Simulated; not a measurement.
TlF: moving Tl off its site

TlF, Fmmm, a = 5.180 Å, b = 5.495 Å, c = 6.080 Å (as given, not relaxed at this level: 1.5 GPa). The structure is a COD entry; whether it is the stable form wasn't checked. The program: r2SCAN, PAW, 500 eV, Γ-centred 8×8×8 mesh on 2 atoms, Gaussian smearing 0.05 eV; no spin polarisation.

```
Tl F
1.0
     0.00000    2.74750    3.04000
     2.59000    0.00000    3.04000
     2.59000    2.74750    0.00000
Tl F
1 1
Direct
  0.00000 0.00000 0.00000
  0.50000 0.50000 0.50000
```

Atom 1 (Tl) moves by x along the unit vector (1.000, 0.000, 0.000), with its periodic images; all else is held. y is the free energy of the cell over the start, F the force along the path summed over the moved atoms. Symmetry makes y even in x.

```
  x (Å) y (meV) F (eV/Å)
-0.3000     82.8      0.71
-0.1500     16.4      0.24
 0.0000      0.0      0.00
 0.0375      0.9     -0.05
 0.0750      3.8     -0.10
 0.1125      8.9     -0.17
 0.1875        ?         ?
 0.2250     40.9     -0.43
 0.2625     59.2     -0.55
```

Fit y = c2 x² + c4 x⁴ to the energies of the other rows, give the force constant, and predict energy and force of the missing row.

Least squares on the rows shown. y = 663.9 x² + 2842 x⁴. The force constant is 2 c2 = 1.33 eV/Å² (for all images moving together, not for a lone atom). The force −dy/dx at the missing row is -0.32 eV/Å (computed -0.32). At x = 0.1875 the fit asked for gives 26.9 meV. The run gave 26.9 meV, the same to the digits shown.

Spin–orbit coupling is left out, which can shift energies with elements as heavy as these.

Timing: 9 of the runs behind this (r2SCAN single point; inputs of 2 atoms) needed 9.7 to 16 s of wall time each (median 13 s), on one thread of Arm Neoverse V1. Launch command: `dft run input.yaml --threads 1 --pin off --max-ram 2560MiB --backend cpu --events-out ev --progress --plain --runs-dir out`. The hosts were shared, and the program was a development build.
